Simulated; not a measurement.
# BaGaBO3F2: field gradients at two levels of theory

Cell: a computed structure from the Materials Project (it need not be an observed phase).

```
Ba Ga B O F
1.0
     4.94782    0.00000    0.00000
    -2.47391    4.28494    0.00000
     0.00000    0.00000    9.86622
Ba Ga B O F
2 2 2 6 4
Direct
  0.00000 0.00000 0.00000
  0.00000 0.00000 0.50000
  0.33333 0.66667 0.25000
  0.66667 0.33333 0.75000
  0.66667 0.33333 0.25000
  0.33333 0.66667 0.75000
  0.93448 0.62334 0.25000
  0.68886 0.06552 0.25000
  0.62334 0.68886 0.75000
  0.31113 0.93448 0.75000
  0.37666 0.31113 0.25000
  0.06552 0.37666 0.75000
  0.33333 0.66667 0.45225
  0.66667 0.33333 0.95225
  0.33333 0.66667 0.04775
  0.66667 0.33333 0.54775
```

Sites (sets of like atoms) are named by element and the number of their first atom in this list.

First run. Method: Kohn–Sham DFT, PBE, plane waves and PAW, scalar-relativistic, 420 eV cutoff, Γ-centred 5×5×2 k-points, Fermi–Dirac smearing 0.02 eV.

```tsv
site	atom	V_zz (10²¹ V/m²)	η
Ba	1	0.18	0.00
Ga	3	5.99	0.00
B	5	2.41	0.00
O	7	7.37	0.06
F	13	6.22	0.00
```

Second run. The same atoms and settings, except that spin–orbit coupling is included (fully relativistic PAW files).

(1) What does the second run give?

## Answers

(1) 

| site | atom | V_zz | η | change of V_zz |
| --- | --- | --- | --- | --- |
| Ba | 1 | 0.18 | 0.00 | 0.00 |
| Ga | 3 | 5.98 | 0.00 | -0.01 |
| B | 5 | 2.41 | 0.00 | 0.00 |
| O | 7 | 7.37 | 0.06 | 0.00 |
| F | 13 | 6.22 | 0.00 | 0.00 |

No V_zz moves by more than 0.01.

Time and hardware: of two timed runs behind this (inputs of 16 atoms), the shorter took 19 s of wall time and the longer 2.9 min, on one thread of Arm Neoverse V1. Launch command: `dft run input.yaml --threads 1 --pin off --max-ram 2560MiB --backend cpu --events-out ev --progress --plain --runs-dir out`. The hosts were shared with other jobs. The program was a development build.
